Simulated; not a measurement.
Crystal: YSe.

```
Y Se
1.0
     0.00000    2.85150    2.85150
     2.85150    0.00000    2.85150
     2.85150    2.85150    0.00000
Y Se
1 1
Direct
  0.50000 0.50000 0.50000
  0.00000 0.00000 0.00000
```

Base run:

- Program: an electronic-structure code
- Functional: LDA
- Potentials or basis: built-in PAW
- Cutoff: 420 eV (not typed: the program's choice for these potentials)
- k mesh: 8 × 8 × 8
- Occupations: fermi-dirac, width 0.05 eV
- Spin: no spin polarisation
- Hubbard terms: Y d U = 3 eV

Its results: band gap on the k mesh none (metal or under the smearing width); pressure 0.9 GPa.

Q: The run is repeated on the same cell with these changes: hubbard terms from Y d U = 3 eV to Y d U = 1 eV. What comes out?

A: Band gap on the k mesh none (metal or under the smearing width); pressure -1.6 GPa.

Caveats: U without spin polarisation on a metal has little footing; the PAW data sets come from PBE, with cores solved anew for the run's functional, which leaves a small shift of forces and pressure.

Time and hardware: of two timed runs behind this (LDA+U band structure; inputs of 2 atoms), the shorter needed 2.8 s of wall time and the longer 2.9 s, on 2 threads of Arm Neoverse V1. The hosts were shared with other jobs. The program was a development build.
